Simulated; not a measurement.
The system is TiMo.

```xyz
2
Lattice="1.5936 -2.3604 0.0000 1.5936 2.3604 0.0000 0.0000 0.0000 4.2507" Properties=species:S:1:pos:R:3 pbc="T T T"
Mo    0.0000    0.0000    0.0000
Ti    1.5936    0.0000    2.1254
```

The cell comes from a database or a generator and needn't be the stable form of this composition.

Base run:

* Program: an electronic-structure code
* Functional: r2SCAN
* Potentials or basis: all-electron LAPW, scalar-relativistic
* Cutoff: 263 eV
* Density cutoff: 1051 eV
* Basis error allowed: 0.001 eV/atom
* k mesh: 10 × 10 × 6
* Occupations: fermi-dirac, width 0.05 eV
* Spin: no spin polarisation

Its results: pressure -2.0 GPa.

Problem. The run is repeated on the same cell with these changes: functional from r2SCAN to LDA. What comes out?

Solution. Pressure -11.4 GPa.

Not every run made on this cell is shown here.

Timing: of two timed runs behind this (inputs of 2 atoms), the shorter took 38 s of wall time and the longer 41 s, on one thread of Arm Neoverse V1. The hosts were shared, so the times are rough. The program was a development build.
